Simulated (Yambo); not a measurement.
## AlAs in Yambo: convergence with bands in self energy

AlAs:

```
As Al
1.0
     0.00000    2.83040    2.83040
     2.83040    0.00000    2.83040
     2.83040    2.83040    0.00000
As Al
1 1
Cartesian
  4.2456 4.2456 4.2456
  0.0000 0.0000 0.0000
```

```yaml
Program: Yambo 5.3.0
Task: G0W0 quasiparticle levels
Functional: PBE
Potentials_or_basis: PseudoDojo 0.4.1 SR PBE standard
Cutoff: 1143 eV
Density_cutoff: 4572 eV
k_mesh: 4 × 4 × 4
Occupations: fixed
Spin: no spin polarisation
k_mesh_of_the_self-consistent_run: 8 × 8 × 8
Random_integration_of_the_Coulomb_term: yes
Direction_of_the_field_or_of_q_to_0: x + y + z
Broadening: 0.1 eV
States_corrected: Γ and the k points of the band edges
Frequency_dependence_of_W: plasmon pole
Terminator_of_the_band_sum_in_the_self-energy: none
Quasiparticle_equation: linearised (Newton)
Imaginary_frequency_of_the_plasmon-pole_fit: 27.2114 eV
Bands_in_the_response: 129
Bands_in_the_self-energy: 14
Cutoff_of_the_response_matrix: 6 Ry
Cutoff_of_exchange_and_Vxc: 84 Ry
Bands_corrected_first_last: "[8, 10]"
```

These are the settings of the first run; the series varies bands in self energy, with any setting tied to it.

| bands in self energy | quasiparticle gap at the points computed (eV) |
| --- | --- |
| 14 | 2.491 |
| 19 | 2.503 |
| 29 | 2.577 |
| 49 | 2.680 |
| 89 | 2.739 |
| 129 | 2.752 |

Against the tightest run, the quasiparticle gap at the points computed stays within 0.05 eV from 89 on. The tightest run that finished is the yardstick and may itself not be fully converged.

Caveat, for the tightest run too: the k mesh is coarse (spacing up to 0.48 Å⁻¹), so the values aren't converged; the potentials hold a filled d shell without the s and p states of that shell, which can shift GW gaps by tenths of an eV, either way; this version prints the column dSc/dw multiplied by 27.2.

Timing: 6 timed runs behind this (inputs of 2 atoms) needed 7.1 s to 2.7 min of wall time each (median 12 s), on one thread of Arm Neoverse V1. The hosts were shared with other jobs, which can slow a run. The ground-state runs before Yambo's aren't counted.
